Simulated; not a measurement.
HgS:

```
CELL_PARAMETERS angstrom
0.00000 2.79076 2.79076
2.79076 0.00000 2.79076
2.79076 2.79076 0.00000
ATOMIC_POSITIONS crystal
Hg 0.00000 0.00000 0.00000
S 0.50000 0.50000 0.50000
```

Measurements of this composition are mostly on another form, of space group No. 152.

* Program: an electronic-structure code
* Task: relaxation of cell and atoms
* Functional: PBE
* Dispersion: D3(BJ)
* Potentials or basis: built-in PAW
* Cutoff: 420 eV (not typed: the program's choice for these potentials)
* k mesh: 8 × 8 × 8
* Occupations: fermi-dirac, width 0.05 eV
* Spin: no spin polarisation

At the start: volume 21.74 Å³/atom.

Task: How do energy, volume and symmetry change on relaxing?

Result: It ends after 5 steps and the volume is 20.65 Å³/atom (-5.0 %); space group Fm-3m (No. 225, to 0.05 Å).

Step by step:
```
step  energy change (eV)  largest force (eV/Å)  volume (Å³)
   1              0.0000                0.0000        43.47
   2             -0.0134                0.0000        39.90
   3             -0.0250                0.0000        41.45
   4             -0.0252                0.0000        41.30
   5             -0.0246                0.0000        41.30
```

Final structure:
```
CELL_PARAMETERS angstrom
0.00000 2.74360 2.74360
2.74360 0.00000 2.74360
2.74360 2.74360 0.00000
ATOMIC_POSITIONS crystal
Hg 0.00000 0.00000 0.00000
S 0.50000 0.50000 0.50000
```

Caveat: the plane-wave basis is chosen anew once the cell has moved, so the energies of steps on either side of that aren't comparable; pairwise dispersion overbinds metals, which lowers pressure and volume.

Cost: the PBE+D3(BJ) cell relaxation behind this (2 atoms in its input) needed 1.7 s of wall time on 2 threads of Intel Xeon Platinum 8581C (Emerald Rapids), with a peak memory of 0.39 GiB. Command: `dft run input.yaml --threads 2 --pin off --max-ram 5120MiB --backend cpu --events-out ev --progress --plain --runs-dir out`. The host was shared, and the program was a development build.
